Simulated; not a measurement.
# HfS2 (P1): convergence with scf convergence dr2 threshold

Aim: find how far scf convergence dr2 threshold must go before the results for HfS2 settle, at PBE. This setting moves, with any that are tied to it; all else stays.

All numbers are computed with an electronic-structure code; they aren't measurements. Logs are shortened: lines on timing, memory, paths and dates and some standing lists are left out, and cuts for length are marked.

### 1 The cell of the first run

The typed cell holds 3 atoms: a = 3.640 Å, b = 3.640 Å, c = 6.056 Å, α = 90.00°, β = 90.00°, γ = 120.00°.

The cell is a database's computed one.

The cell isn't the ideal one: atoms moved at random, drawn with an rms of 0.05 Å.

### 2 With scf convergence dr2 threshold 0.01

Input file input.yaml:

```yaml
crystal:
  lattice:
    - [3.63966418, 0.0, 0.0]
    - [-1.81983209, 3.1520416411, 0.0]
    - [0.0, 0.0, 6.05556247]
  atoms:
    - { symbol: Hf, position: [-0.000801, -0.025778, 0.007428] }
    - { symbol: S, position: [0.33068, 0.648616, 0.238087] }
    - { symbol: S, position: [0.653342, 0.324354, 0.755794] }
hamiltonian:
  xc: pbe
  pseudopotentials: { kind: nc }
kpoints:
  mp_grid: { grid: [6, 6, 3] }
scf:
  occupations: { method: gaussian, width: 0.05 }
  convergence: { dr2_threshold: 0.01 }
output:
  forces: true
  stress: true
  eigenvalues: true
```

Potentials or basis: NC with PseudoDojo standard (PBE files).

Launch:

```console
$ dft run input.yaml --threads 2 --pin off --max-ram 5632MiB --backend cpu --events-out ev --progress --plain --runs-dir out
```

Run time: 17 s. Hardware: 2 threads of Arm Neoverse V1, shared host; peak memory 0.54 GiB.

What came out:

```yaml
Free_energy: -7843.3643 eV
Pressure: 0.5 GPa
Largest_force: 0.888 eV/Å
Band_gap_on_the_k_mesh: 1.15 eV, indirect (least direct gap 1.94 eV)
```

### 3 With scf convergence dr2 threshold 0.001

input.yaml: that of step 2 with these lines changed.

```diff
@@ -16,3 +16,3 @@
   occupations: { method: gaussian, width: 0.05 }
-  convergence: { dr2_threshold: 0.01 }
+  convergence: { dr2_threshold: 0.001 }
 output:
```

Potentials or basis: NC with PseudoDojo standard (PBE files).

Launch:

```console
$ dft run input.yaml --threads 2 --pin off --max-ram 5632MiB --backend cpu --events-out ev --progress --plain --runs-dir out
```

It took 16 s on 2 threads of Arm Neoverse V1, shared host; peak memory 0.54 GiB.

Results:

```
Free energy            : -7843.3647 eV
Pressure               : 0.5 GPa
Largest force          : 0.983 eV/Å
Band gap on the k mesh : 1.15 eV, indirect (least direct gap 1.94 eV)
```

### 4 With scf convergence dr2 threshold 0.0001

input.yaml: that of step 3 with these lines changed.

```diff
@@ -16,3 +16,3 @@
   occupations: { method: gaussian, width: 0.05 }
-  convergence: { dr2_threshold: 0.001 }
+  convergence: { dr2_threshold: 0.0001 }
 output:
```

Launch:

```console
$ dft run input.yaml --threads 2 --pin off --max-ram 5632MiB --backend cpu --events-out ev --progress --plain --runs-dir out
```

Run time: 17 s. Hardware: 2 threads of Arm Neoverse V1, shared host; peak memory 0.55 GiB.

Results:

```yaml
Free_energy: -7843.3649 eV
Pressure: 0.5 GPa
Largest_force: 0.954 eV/Å
Band_gap_on_the_k_mesh: 1.15 eV, indirect (least direct gap 1.94 eV)
```

### 5 With scf convergence dr2 threshold 1e-05

input.yaml: that of step 4 with these lines changed.

```diff
@@ -16,3 +16,3 @@
   occupations: { method: gaussian, width: 0.05 }
-  convergence: { dr2_threshold: 0.0001 }
+  convergence: { dr2_threshold: 1.0e-05 }
 output:
```

Launch:

```console
$ dft run input.yaml --threads 2 --pin off --max-ram 5632MiB --backend cpu --events-out ev --progress --plain --runs-dir out
```

It took 17 s on 2 threads of Arm Neoverse V1, shared host; peak memory 0.55 GiB.

Results:

| Property | Result |
| --- | --- |
| Free energy | -7843.3649 eV |
| Pressure | 0.5 GPa |
| Largest force | 0.948 eV/Å |
| Band gap on the k mesh | 1.15 eV, indirect (least direct gap 1.94 eV) |

### 6 With scf convergence dr2 threshold 1e-06

input.yaml: that of step 5 with these lines changed.

```diff
@@ -16,3 +16,3 @@
   occupations: { method: gaussian, width: 0.05 }
-  convergence: { dr2_threshold: 1.0e-05 }
+  convergence: { dr2_threshold: 1.0e-06 }
 output:
```

Potentials or basis: NC with PseudoDojo standard (PBE files).

Launch:

```console
$ dft run input.yaml --threads 2 --pin off --max-ram 5632MiB --backend cpu --events-out ev --progress --plain --runs-dir out
```

Wall time 22 s (2 threads of Arm Neoverse V1, shared host); peak memory 0.55 GiB.

It converged, with:

* Free energy: -7843.3649 eV
* Pressure: 0.5 GPa
* Largest force: 0.946 eV/Å
* Band gap on the k mesh: 1.15 eV, indirect (least direct gap 1.94 eV)

### 7 With scf convergence dr2 threshold 1e-07

input.yaml: that of step 6 with these lines changed.

```diff
@@ -16,3 +16,3 @@
   occupations: { method: gaussian, width: 0.05 }
-  convergence: { dr2_threshold: 1.0e-06 }
+  convergence: { dr2_threshold: 1.0e-07 }
 output:
```

Launch:

```console
$ dft run input.yaml --threads 2 --pin off --max-ram 5632MiB --backend cpu --events-out ev --progress --plain --runs-dir out
```

It took 18 s on 2 threads of Arm Neoverse V1, shared host; peak memory 0.54 GiB.

It converged, with:

```yaml
Free_energy: -7843.3649 eV
Pressure: 0.5 GPa
Largest_force: 0.946 eV/Å
Band_gap_on_the_k_mesh: 1.15 eV, indirect (least direct gap 1.94 eV)
```

### 8 With scf convergence dr2 threshold 1e-09

input.yaml: that of step 7 with these lines changed.

```diff
@@ -16,3 +16,3 @@
   occupations: { method: gaussian, width: 0.05 }
-  convergence: { dr2_threshold: 1.0e-07 }
+  convergence: { dr2_threshold: 1.0e-09 }
 output:
```

Launch:

```console
$ dft run input.yaml --threads 2 --pin off --max-ram 5632MiB --backend cpu --events-out ev --progress --plain --runs-dir out
```

Wall time 18 s (2 threads of Arm Neoverse V1, shared host); peak memory 0.54 GiB.

The run converged. Its results:

| Item | Value |
| --- | --- |
| Free energy | -7843.3649 eV |
| Pressure | 0.5 GPa |
| Largest force | 0.946 eV/Å |
| Band gap on the k mesh | 1.15 eV, indirect (least direct gap 1.94 eV) |

### 9 With scf convergence dr2 threshold 1e-11

input.yaml: that of step 8 with these lines changed.

```diff
@@ -16,3 +16,3 @@
   occupations: { method: gaussian, width: 0.05 }
-  convergence: { dr2_threshold: 1.0e-09 }
+  convergence: { dr2_threshold: 1.0e-11 }
 output:
```

Potentials or basis: NC with PseudoDojo standard (PBE files).

Launch:

```console
$ dft run input.yaml --threads 2 --pin off --max-ram 5632MiB --backend cpu --events-out ev --progress --plain --runs-dir out
```

Log:

```text
Warning: RAYON_NUM_THREADS=2 ignored (pool sized by the plan → 2); use --threads N
Engine: dft, aarch64-unknown-linux-gnu
Pseudopotentials: kind: nc
Pseudopotential: Hf, nc, valence charge 26, recommended cutoff 1143 eV (normal), Hf.nc.paw
Pseudopotential: S, nc, valence charge 6, recommended cutoff 770 eV (normal), S.nc.paw (PseudoDojo's, or run here from an input of PseudoDojo's: the run reads no file of this project's for it)
Functional definition: PBE
  parameter kappa = 0.804
  parameter beta = 0.06672455060314922
  exchange = pbe_x(kappa = kappa, mu = beta*pi^2/3)
  correlation = pbe_c(beta = beta)
Crystal: 3 atoms, lattice volume = 69.472 Å³
Basis set: ecut = 1143 eV, 6063 PW (Γ), exchange–correlation on 90×90×144 points (8 copies of the dense FFT grid, shifted against one another)
Bands: 23, of which v1, the nominal top of the filled ones, is band 19 counted from 1 (18 counted from 0)
Symmetry: 1 space group operations
Space group: P1 (ITA 1), of the structure as read, at distance tolerance 4.1e-5 Å
k-points: 56 of 108 (time reversal used)
Non-local potential: Hf, projectors of the file, l = 0: 2, l = 1: 2, l = 2: 2, l = 3: 2
Non-local potential: S, projectors of the file, l = 0: 2, l = 1: 2, l = 2: 2
Initial density: superposition of atomic densities (chi_scale 0.1, normalization cell, long waves kept (reshape's long-wave potential 0.10 eV rms))
Initial wavefunctions: pseudopotential atomic-orbital guess
Functional: x = pbe(κ = 0.804, μ = 0.2195149727645171), c = pbe(β = 0.06672455060314922)
SCF iter   1: F=—  HF=-7845.275345 eV  |F-HF|=—  |Δ(HF+E_count)|=         —  Δρ=6.88e-2  dr2=9.43e0  ethr=3.10e-3  ⟨swp⟩=6.9  Hψ=6660  notcnv=0
[... 10 lines left out ...]
SCF iter  11: F=—  HF=-7843.364909 eV  |F-HF|=—  |Δ(HF+E_count)|=   1.50e-7  Δρ=2.44e-6  dr2=4.98e-9  ethr=1.75e-10  ⟨swp⟩=2.4  Hψ=2259  notcnv=0
SCF iter  12: F=—  HF=-7843.364909 eV  |F-HF|=—  |Δ(HF+E_count)|=   8.20e-9  Δρ=7.73e-7  dr2=7.92e-10  ethr=1.31e-11  ⟨swp⟩=2.1  Hψ=1953  notcnv=0
SCF iter  13: F=—  HF=-7843.364909 eV  |F-HF|=—  |Δ(HF+E_count)|=  2.22e-10  Δρ=2.27e-7  dr2=2.88e-11  ethr=2.08e-12  ⟨swp⟩=2.3  Hψ=1893  notcnv=0
SCF iter  14: F=-7843.364909 eV  HF=-7843.364909 eV  |F-HF|=7.28e-12  |Δ(HF+E_count)|=  3.27e-11  Δρ=7.27e-8  dr2=2.78e-12  ethr=1.00e-12  ⟨swp⟩=8.1  Hψ=7813  notcnv=0
SCF 1 converged in 14 iterations: F = -7843.364909 eV  dr2 = 2.78e-12
SCF converged after 14 iterations
Free energy (F): -7843.364909 eV
Harris-Foulkes:  -7843.364909 eV  (|F-HF|=7.28e-12)
Internal energy: -7843.364909 eV  (E = F + TS)
E sigma→0 (E₀):  -7843.364909 eV
Fermi energy:    9.376239 eV
--- Per-component energies (eV) ---
  E_band       = -217.841164
  E_kinetic    = 3998.550218
  E_local      = -9112.777319  (includes V_loc(G=0)·N_el)
  E_nonlocal   = -1196.045942
  E_hartree    = 3487.509100
  E_xc         = -1195.456747
  E_vxc        = -882.586332  (∫ρ·V_xc dr)
  E_ewald      = -3825.144220
  E_smearing   = -0.000000  (= −TS)
  E_closure    = 0.000000  (closes the sum)
  Σ components = -7843.364909   (vs F -7843.364909, Δ=0.00e0)
--- Forces (eV/Å), atoms counted from 1 ---
  atom   1  Hf    -0.08394413     0.08840651    -0.93760082
  atom   2  S     -0.09154077     0.01498582     0.34325865
  atom   3  S      0.17548572    -0.10339224     0.59434432
  max |Σ_I F_I| component: 2.15e-6 eV/Å
--- Stress (GPa, compression-positive) ---
        0.624118       0.091422      -0.875943
        0.091422       0.589306       0.392722
       -0.875943       0.392722       0.160176
  P = ⅓ Tr σ = 0.4579 GPa (4.579 kbar)
--- Band table (eV; the first three rows and the last of 56) ---
  k-point 0: bands = ["-53.2359", "-21.8891", "-21.7853", "-21.7726", "-4.2098", "-3.3381", "-3.2617", "-3.2159", "-3.2115", "-3.1938", "-3.1918", "-3.1821", "-2.4027", "4.1891", "6.0823", "6.1085", "8.7136", "8.7317", "8.7998", "10.8067", "10.8582", "11.4010", "14.0027"]
  k-point 1: bands = ["-53.2359", "-21.8892", "-21.7853", "-21.7725", "-4.0918", "-3.3627", "-3.2619", "-3.2159", "-3.2115", "-3.1936", "-3.1918", "-3.1821", "-2.5903", "4.8150", "6.1011", "6.1275", "7.5666", "8.6660", "8.7208", "10.7832", "10.8329", "11.6239", "14.2704"]
  k-point 2: bands = ["-53.2343", "-21.8802", "-21.8240", "-21.7919", "-3.9358", "-3.3112", "-3.2588", "-3.2174", "-3.2120", "-3.1938", "-3.1885", "-3.1660", "-2.4592", "4.5653", "5.7539", "6.2408", "7.2223", "8.2134", "8.6839", "10.6705", "11.5652", "11.8467", "13.8050"]
  k-point 55: bands = ["-53.2297", "-21.9706", "-21.8528", "-21.8151", "-3.3464", "-3.2538", "-3.2269", "-3.2149", "-3.2037", "-3.1790", "-3.1776", "-3.0351", "-2.2908", "3.9694", "5.4934", "6.2260", "6.4725", "7.7083", "7.7489", "9.9696", "12.8271", "12.9059", "14.4303"]
```

Run time: 22 s. Hardware: 2 threads of Arm Neoverse V1, shared host; peak memory 0.54 GiB.

Results:

```
Free energy            : -7843.3649 eV
Pressure               : 0.5 GPa
Largest force          : 0.945 eV/Å
Band gap on the k mesh : 1.15 eV, indirect (least direct gap 1.94 eV)
```

### 10 The series at a glance

```csv
scf convergence dr2 threshold,"energy less the tightest run, at zero smearing (meV/atom)",largest force (eV/Å),SCF cycles,CPU time (s),peak memory (GiB)
0.01,0.20,0.888,5,33,0.54
0.001,0.09,0.983,6,33,0.54
0.0001,0.01,0.954,7,34,0.55
1e-05,0.00,0.948,8,34,0.55
1e-06,0.00,0.946,10,43,0.55
1e-07,0.00,0.946,10,35,0.54
1e-09,0.00,0.946,12,36,0.54
1e-11,0.00,0.945,14,44,0.54
```

Against the tightest run, the energy stays within 1 meV/atom from 0.01 on; the largest force stays within 0.005 eV/Å from 1e-05 on. The tightest run that finished is the yardstick and may itself not be fully converged.

Caveats: odd divisions of the mesh miss points on the zone boundary, where band edges often lie, so the gap on the mesh can be too wide; spin-orbit coupling is left out, which moves the levels of the heavy elements.
